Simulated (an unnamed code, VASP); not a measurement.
**Fe in VASP and in the unnamed code**

```
Fe
1.0
     2.46040    0.00000    0.00000
    -1.23020    2.13077    0.00000
     0.00000    0.00000    3.89066
Fe
2
Direct
  0.66667 0.33333 0.75000
  0.33333 0.66667 0.25000
```

Alike in both runs: functional PBE; k mesh 18 × 18 × 12; occupations gaussian, width 0.1 eV; no spin polarisation.

The unnamed code relaxed the structure, and its values are those at the end. VASP's run is a single point on that final structure, the one shown.

```csv
,VASP,unnamed code
version,VASP 6.6.1,unnamed code
potentials or method,"VASP PAW PBE potentials, release 64 (Fe)","scalar-relativistic, plane waves, PAW"
plane-wave cutoff (eV),520,420
valence electrons in the cell,16,32
```

|  | VASP | unnamed code | unnamed code less VASP |
| --- | --- | --- | --- |
| gap on the k mesh at the Fermi level (eV) | none | none | - |
| pressure (GPa) | -0.7 | 0.0 | +0.67 |

A gap of «none» marks a metal or a gap that the smearing closes. The two sets of potentials don't hold the same shells in valence.

Caveats: the run has no spin polarisation. Spin polarisation is off, so any magnetic state and its effect on volume and gap are missing.

Run times:

|  | VASP | unnamed code |
| --- | --- | --- |
| wall time | not given | 23 s |
| run on | 1 core | 1 thread |
| processor | Intel Xeon Platinum 8559C (Emerald Rapids) | Arm Neoverse V2 |
| launch command | `mpirun -np 1 vasp_std > vasp.out` | `dft run input.yaml --threads 1 --pin off --max-ram 2560MiB --backend cpu --events-out ev --progress --plain --runs-dir out` |

Each run was timed once on a host shared with other jobs, which can slow it. The unnamed code's time covers its whole relaxation, of 4 steps. The unnamed code was a development build. These times show the scale of the cost.
